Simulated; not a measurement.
# MnSe: the effect of Hubbard term

Crystal: MnSe.

```
CELL_PARAMETERS angstrom
0.00000 2.73429 2.73429
2.73429 0.00000 2.73429
2.73429 2.73429 0.00000
ATOMIC_POSITIONS crystal
Se 0.50000 0.50000 0.50000
Mn 0.00000 0.00000 0.00000
```

The cell is a database's computed one.

Alike in all runs:

```yaml
Program: an electronic-structure code
Task: density of states
Functional: PBEsol
Potentials_or_basis: all-electron LAPW, scalar-relativistic
Cutoff: 232 eV (chosen from the basis error)
Basis_error_allowed: 0.001 eV/atom
k_mesh: 8 × 8 × 8
Occupations: fermi-dirac, width 0.05 eV
Spin: collinear spin, ferromagnetic start
Starting_moments: "[0.0, 4.0] μB"
```

| Hubbard term | gap on the mesh (eV) | pressure (GPa) | moment (μB) |
| --- | --- | --- | --- |
| none | none | -6.2 | 4.69 |
| Mn d U = 2 eV | none | -1.5 | 4.99 |
| Mn d U = 4 eV | 0.12 | 0.3 | 5.00 |
| Mn d U = 6 eV | 0.20 | 1.9 | 5.00 |
| Mn d U = 8 eV | ? | ? | ? |

**Question.** What does the run with Hubbard term Mn d U = 8 eV give?

**Answer.** gap on the mesh 0.23 eV; pressure 3.3 GPa; moment 5.00 μB.

Worked out: A parabola through the other rows of the pressure, of slope -0.633 GPa per eV there, extrapolates to 1.3 GPa, against the run's 3.3. A parabola through the other rows of the moment, of slope -0.14 μB per eV there, extrapolates to 4.78 μB, against the run's 5.00.

Caveats: a cell with one magnetic atom can't hold antiferromagnetic order, which such compounds often take; the magnetic state may not be the lowest (some runs); U is the effective U less J, on atomic orbitals that reach past the spheres (some runs); semilocal functionals often make such compounds metallic where correlation or magnetic order opens a gap, which also shifts bond lengths (some runs).

A k mesh can miss the band edges.

A gap of «none» marks a metal or a gap under the smearing width.

Timing: 5 timed runs behind this (inputs of 2 atoms) took 8.5 to 12 s of wall time each (median 10 s), on 2 threads of Arm Neoverse V2. Launch command: `dft run input.yaml --threads 2 --pin off --max-ram 6144MiB --backend cpu --events-out ev --progress --plain --runs-dir out`. The hosts were shared, and the program was a development build.
